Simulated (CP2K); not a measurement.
# TePd (P6_3/mmc) in CP2K: further runs, part 2 of 2

CP2K 2026.2.

## Step 4: Band structure, TASK

File tepd_bands.inp:

```
&GLOBAL
  PROJECT tepd_bands
  RUN_TYPE ENERGY_FORCE
  PRINT_LEVEL LOW
&END GLOBAL
&FORCE_EVAL
  METHOD QS
  STRESS_TENSOR ANALYTICAL
  &DFT
    BASIS_SET_FILE_NAME BASIS_MOLOPT_UZH
    POTENTIAL_FILE_NAME POTENTIAL_UZH
    &MGRID
      CUTOFF 675
      REL_CUTOFF 60
      NGRIDS 5
    &END MGRID
    &QS
      METHOD GPW
      EPS_DEFAULT 1.0E-9
    &END QS
    &KPOINTS
      SCHEME MONKHORST-PACK 7 7 5
      GAMMA_CENTERED T
      SYMMETRY T
      SYMMETRY_BACKEND SPGLIB
    &END KPOINTS
    &SCF
      SCF_GUESS ATOMIC
      EPS_SCF 1.0E-6
      MAX_SCF 100
      ADDED_MOS 20
      CHOLESKY OFF
      EPS_EIGVAL 1.0E-7
      &DIAGONALIZATION ON
        ALGORITHM STANDARD
      &END DIAGONALIZATION
      &MIXING ON
        METHOD BROYDEN_MIXING
        ALPHA 0.4
        BETA 1.5
        NBUFFER 8
      &END MIXING
      &SMEAR ON
        METHOD FERMI_DIRAC
        ELECTRONIC_TEMPERATURE 300.56
      &END SMEAR
    &END SCF
    &XC
      &XC_FUNCTIONAL
        &MGGA_X_TASK
        &END MGGA_X_TASK
        &LDA_C_PW
        &END LDA_C_PW
      &END XC_FUNCTIONAL
    &END XC
    &PRINT
      &KPOINTS ON
      &END KPOINTS
      &MULLIKEN ON
      &END MULLIKEN
      &MO ON
        ENERGIES T
        OCCUPATION_NUMBERS T
        &EACH
          QS_SCF 0
        &END EACH
        ADD_LAST NUMERIC
      &END MO
      &LOWDIN ON
      &END LOWDIN
      &HIRSHFELD ON
        SHAPE_FUNCTION DENSITY
      &END HIRSHFELD
      &BAND_STRUCTURE
        FILE_NAME bands.bs
        ADDED_MOS 2
        &KPOINT_SET
          UNITS B_VECTOR
          NPOINTS 6
          SPECIAL_POINT GAMMA 0.00000000 0.00000000 0.00000000
          SPECIAL_POINT M 0.50000000 0.00000000 0.00000000
          SPECIAL_POINT K 0.33333333 0.33333333 0.00000000
          SPECIAL_POINT GAMMA 0.00000000 0.00000000 0.00000000
          SPECIAL_POINT A 0.00000000 0.00000000 0.50000000
          SPECIAL_POINT L 0.50000000 0.00000000 0.50000000
          SPECIAL_POINT H 0.33333333 0.33333333 0.50000000
          SPECIAL_POINT A 0.00000000 0.00000000 0.50000000
        &END KPOINT_SET
        &KPOINT_SET
          UNITS B_VECTOR
          NPOINTS 6
          SPECIAL_POINT L 0.50000000 0.00000000 0.50000000
          SPECIAL_POINT M 0.50000000 0.00000000 0.00000000
        &END KPOINT_SET
        &KPOINT_SET
          UNITS B_VECTOR
          NPOINTS 6
          SPECIAL_POINT K 0.33333333 0.33333333 0.00000000
          SPECIAL_POINT H 0.33333333 0.33333333 0.50000000
        &END KPOINT_SET
      &END BAND_STRUCTURE
    &END PRINT
  &END DFT
  &SUBSYS
    &CELL
      ABC 4.1521000000 4.1521000000 5.6719000000
      ALPHA_BETA_GAMMA 90.0000000000 90.0000000000 119.9999999997
      PERIODIC XYZ
    &END CELL
    &COORD
      SCALED
      Te  0.6666666667 0.3333333333 0.7500000000
      Te  0.3333333333 0.6666666667 0.2500000000
      Pd  0.0000000000 0.0000000000 0.5000000000
      Pd  0.0000000000 0.0000000000 0.0000000000
    &END COORD
    &KIND Te
      BASIS_SET TZVP-MOLOPT-SCAN-GTH-q6
      POTENTIAL GTH-SCAN-q6
    &END KIND
    &KIND Pd
      BASIS_SET TZVP-MOLOPT-SCAN-GTH-q18
      POTENTIAL GTH-SCAN-q18
    &END KIND
    &PRINT
      &ATOMIC_COORDINATES ON
      &END ATOMIC_COORDINATES
      &CELL ON
      &END CELL
      &SYMMETRY ON
      &END SYMMETRY
    &END PRINT
  &END SUBSYS
  &PRINT
    &FORCES ON
    &END FORCES
    &STRESS_TENSOR ON
    &END STRESS_TENSOR
  &END PRINT
&END FORCE_EVAL
```

Potentials or basis: POTENTIAL_UZH Te GTH-SCAN-q6, Pd GTH-SCAN-q18; TZVP-MOLOPT-SCAN-GTH basis.

On the command line:

```console
$ OMP_NUM_THREADS=1 mpirun -n 3 cp2k.psmp -i tepd_bands.inp -o tepd_bands.out
```

tepd_bands.out:

```text

 CP2K| version string:                                       CP2K version 2026.2
 CP2K| Input file name                                            tepd_bands.inp

 GLOBAL| Force Environment number                                              1
 GLOBAL| Basis set file name                                    BASIS_MOLOPT_UZH
 GLOBAL| Potential file name                                       POTENTIAL_UZH
 GLOBAL| MM Potential file name                                     MM_POTENTIAL
 GLOBAL| Coordinate file name                                      __STD_INPUT__
 GLOBAL| Method name                                                        CP2K
 GLOBAL| Project name                                                 tepd_bands
 GLOBAL| Run type                                                   ENERGY_FORCE
 GLOBAL| FFT library                                                       FFTW3
 GLOBAL| Diagonalization library                                       ScaLAPACK
 GLOBAL| Cholesky decomposition library                                ScaLAPACK
 GLOBAL| DGEMM library                                                      BLAS
 GLOBAL| Direct generalized diagonalization requested                          F
 GLOBAL| Matrix multiplication library                                 ScaLAPACK
 GLOBAL| Global print level                                                  LOW
 GLOBAL| Total number of message passing processes                             3
 GLOBAL| Number of threads for this process                                    1
 GLOBAL| CPU model name                                                  UNKNOWN

 CELL| Volume [angstrom^3]:                                            84.682721
[... 610 lines left out ...]
 KPOINTS| Special point     1       GAMMA     0.000000     0.000000     0.000000
 KPOINTS| Special point     2           M     0.500000     0.000000     0.000000
 KPOINTS| Special point     3           K     0.333333     0.333333     0.000000
 KPOINTS| Special point     4       GAMMA     0.000000     0.000000     0.000000
 KPOINTS| Special point     5           A     0.000000     0.000000     0.500000
 KPOINTS| Special point     6           L     0.500000     0.000000     0.500000
 KPOINTS| Special point     7           H     0.333333     0.333333     0.500000
 KPOINTS| Special point     8           A     0.000000     0.000000     0.500000
 KPOINTS| Number of k-points in set    2                                       7
 KPOINTS| In units of b-vector [2pi/Bohr]
 KPOINTS| Special point     1           L     0.500000     0.000000     0.500000
 KPOINTS| Special point     2           M     0.500000     0.000000     0.000000
 KPOINTS| Number of k-points in set    3                                       7
 KPOINTS| In units of b-vector [2pi/Bohr]
 KPOINTS| Special point     1           K     0.333333     0.333333     0.000000
 KPOINTS| Special point     2           H     0.333333     0.333333     0.500000

 ENERGY| Total FORCE_EVAL ( QS ) energy [hartree]           -266.827028497518938

 FORCES| Atomic forces [hartree/bohr]
 FORCES|   Atom     x               y               z               |f|
 FORCES|      1  5.83824227E-10 -2.60849597E-09  4.29915849E-08   4.30746036E-08
 FORCES|      2 -6.02742885E-10  2.84231898E-09 -4.57721744E-08   4.58643001E-08
 FORCES|      3 -1.29881624E-11  1.62272821E-09  3.33515766E-09   3.70900150E-09
 FORCES|      4 -1.17633767E-10 -1.59792993E-09  1.34169581E-09   2.08982425E-09
 FORCES| Sum    -1.49540587E-10  2.58621285E-10  1.89626398E-09
 FORCES| Total atomic force                                       1.91965217E-09

 STRESS| Analytical stress tensor [bar]
 STRESS|                        x                   y                   z
 STRESS|      x        9.14618843498E+04   1.84748054717E-02   8.22395475190E-05
 STRESS|      y        1.84748054717E-02   9.14618718479E+04   2.79743348241E-03
 STRESS|      z        8.22395475190E-05   2.79743348241E-03   1.04372547176E+05
 STRESS| 1/3 Trace                                             9.57654344578E+04
 STRESS| Determinant                                           8.73105074748E+14

 STRESS| Eigenvectors and eigenvalues of the analytical stress tensor [bar]
 STRESS|                        1                   2                   3
 STRESS| Eigenvalues   9.14618585952E+04   9.14618976025E+04   1.04372547176E+05
 STRESS|      x          -0.582880753329      0.812557707119      0.000000006370
 STRESS|      y           0.812557707119      0.582880753329      0.000000216676
 STRESS|      z          -0.000000172349     -0.000000131472      1.000000000000
```

bands.bs:

```text
# Set 1: 8 special points, 43 k-points, 46 bands
#  Special point 1          0.00000000     0.00000000     0.00000000  GAMMA
#  Special point 2          0.50000000     0.00000000     0.00000000  M
#  Special point 3          0.33333333     0.33333333     0.00000000  K
#  Special point 4          0.00000000     0.00000000     0.00000000  GAMMA
#  Special point 5          0.00000000     0.00000000     0.50000000  A
#  Special point 6          0.50000000     0.00000000     0.50000000  L
#  Special point 7          0.33333333     0.33333333     0.50000000  H
#  Special point 8          0.00000000     0.00000000     0.50000000  A
#  Point 1      Spin 1:     0.00000000     0.00000000     0.00000000       0.02325581
#   Band    Energy [eV]     Occupation
       1   -78.75957140     2.00000000
       2   -78.74152542     2.00000000
       3   -43.32042046     2.00000000
       4   -43.25468765     2.00000000
       5   -43.25468732     2.00000000
       6   -43.23271406     2.00000000
[... 38 lines left out ...]
      45    34.35852943     0.00000000
      46    34.35853846     0.00000000
#  Point 2      Spin 1:     0.08333333     0.00000000     0.00000000       0.02325581
#   Band    Energy [eV]     Occupation
       1   -78.75955074     2.00000000
       2   -78.74149466     2.00000000
       3   -43.32037128     2.00000000
       4   -43.25500273     2.00000000
       5   -43.25477192     2.00000000
       6   -43.23296691     2.00000000
[... 1387 lines left out ...]
       2   -78.75024051     2.00000000
       3   -43.24788005     2.00000000
       4   -43.24788001     2.00000000
       5   -43.24469384     2.00000000
       6   -43.24469379     2.00000000
[... 35 lines left out ...]
      42    28.38438415     0.00000000
      43    33.84712731     0.0000
```

Hardware: 3 MPI ranks of Arm Neoverse V1, shared host.

Results:

```yaml
Free_energy: -7260.7327 eV
Pressure: 9.6 GPa
Band_gap_on_the_k_mesh: none (metal or under the smearing width)
Mulliken_charges: Te +0.25; Pd -0.25 e
Hirshfeld_charges: Te -0.17; Pd +0.17 e
```

Levels at the corners of the path, in eV from the Fermi level:
```
point  band 22  band 23  band 24  band 25  band 26  band 27
    Γ    -1.48    -0.41     0.20     1.82     1.82     3.29
    M    -2.52    -2.48    -1.71     0.87     2.27     4.71
    K    -2.50    -1.32    -1.32    -0.49    -0.49     3.47
    Γ    -1.48    -0.41     0.20     1.82     1.82     3.29
    A    -2.08     0.77     0.77     0.77     0.77     5.49
    L    -3.00    -0.59    -0.59     0.47     0.47     3.95
    H    -2.61    -2.29    -2.29     2.13     2.13     6.27
    A    -2.08     0.77     0.77     0.77     0.77     5.49
    L    -3.00    -0.59    -0.59     0.47     0.47     3.95
    M    -2.52    -2.48    -1.71     0.87     2.27     4.71
    K    -2.50    -1.32    -1.32    -0.49    -0.49     3.47
    H    -2.61    -2.29    -2.29     2.13     2.13     6.27
```

Caveat: Mulliken charges move with the basis; the potentials were made for another functional, which shifts forces and pressure; spin-orbit coupling is left out, which moves the levels of the heavy elements; the basis of atomic orbitals isn't converged, which shifts pressures, moduli and gaps.

## Step 5: Summary

| level | smearing | EPS_DEFAULT | NGRIDS | points a segment of the path (NPOINTS) | bands added on the path | gap on the mesh (eV) | pressure (GPa) |
| --- | --- | --- | --- | --- | --- | --- | --- |
| r2SCAN | fermi-dirac 0.1 eV | 1.0E-10 | 4 | 10 | 6 | none | 6.6 |
| SCAN | fermi-dirac 0.01 eV | 1.0E-9 | 4 | 8 | 4 | none | 5.7 |
| TASK | fermi-dirac 0.0259 eV | 1.0E-9 | 5 | 6 | 2 | none | 9.6 |

Alike in all rows: task band structure; potentials or basis POTENTIAL_UZH Te GTH-SCAN-q6, Pd GTH-SCAN-q18; TZVP-MOLOPT-SCAN-GTH basis; no spin polarisation; cell as given; k mesh 7 × 7 × 5.

Caveats: spin-orbit coupling is left out, which moves the levels of the heavy elements; the basis of atomic orbitals isn't converged, which shifts pressures, moduli and gaps; the potentials were made for another functional, which shifts forces and pressure (some runs).

Total energies depend on the potentials used, so only differences within one code and one set of settings carry meaning.
